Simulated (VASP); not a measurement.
Crystal: CSO.

```
S O C
1.0
     3.29399    1.90179    2.02352
    -3.29399    1.90179    2.02352
     0.00000   -3.80357    2.02352
S O C
1 1 1
Direct
  0.54100 0.54100 0.54100
  0.99149 0.99149 0.99149
  0.79770 0.79770 0.79770
```

The cell comes from a database or a generator and needn't be the stable form of this composition.

```yaml
Program: VASP 6.6.1
Task: relaxation of cell and atoms
Functional: PBEsol
Potentials_or_basis: VASP PAW PBE potentials, release 64 (S, O, C)
Cutoff: 600 eV
k_mesh: 6 × 6 × 6
Occupations: gaussian, width 0.02 eV
Spin: no spin polarisation
```

At the start: pressure -0.5 GPa; volume 25.35 Å³/atom.

Q: How do energy, volume and symmetry change on relaxing?

A: Over 55 steps the energy falls by 2.5 meV/atom and the volume is 22.53 Å³/atom (-11.1 %); space group R3m (No. 160, to 0.05 Å).

The path:
```
step  energy change (eV)  largest force (eV/Å)  pressure (GPa)  volume (Å³)
   1              0.0000                0.2211           -0.51        76.06
   3             -0.0005                0.0710           -0.19        75.96
   5              0.0000                0.3816            0.03        75.64
   7             -0.0010                0.0785           -0.12        75.59
   9             -0.0038                0.1092            0.04        73.19
  11             -0.0023                0.5935            1.18        64.12
  13             -0.0061                0.3701            0.57        68.37
  15             -0.0067                0.2498            0.41        67.93
  17             -0.0071                0.0933            0.16        67.12
  19             -0.0071                0.0944            0.14        66.99
  21             -0.0071                0.0902            0.16        67.08
  23             -0.0072                0.0423            0.11        67.21
  25             -0.0073                0.0560            0.05        67.35
  27             -0.0073                0.0288           -0.03        67.40
  29             -0.0073                0.0200           -0.02        67.38
  31             -0.0073                0.0210           -0.01        67.39
  33             -0.0073                0.0163            0.00        67.39
  35             -0.0073                0.0104            0.04        67.40
  37             -0.0073                0.0167            0.04        67.41
  39             -0.0073                0.0513            0.03        67.45
  41             -0.0073                0.0683            0.03        67.47
  43             -0.0073                0.0631            0.03        67.48
  45             -0.0073                0.0458           -0.01        67.52
  47             -0.0074                0.0380           -0.06        67.60
  49             -0.0074                0.0383           -0.08        67.62
  51             -0.0074                0.0266           -0.05        67.60
  53             -0.0074                0.0120            0.00        67.59
  55             -0.0074                0.0042           -0.01        67.59
```

Final structure:
```
S O C
1.0
     3.15766    1.82307    1.95694
    -3.15766    1.82307    1.95694
     0.00000   -3.64615    1.95694
S O C
1 1 1
Direct
  0.53340 0.53340 0.53340
  0.99841 0.99841 0.99841
  0.79839 0.79839 0.79839
```

Caveat: the standard files for N, O and F lose accuracy on very short bonds; the PAW data sets were made with another functional, which shifts forces and pressure a little.

The PBEsol cell relaxation behind this (3 atoms in its input) needed 14 min (wall time) on one MPI rank of Intel Xeon Platinum 8375C (Ice Lake). Command: `mpirun -np 1 vasp_std > vasp.out`. The host was shared, so the time is rough.
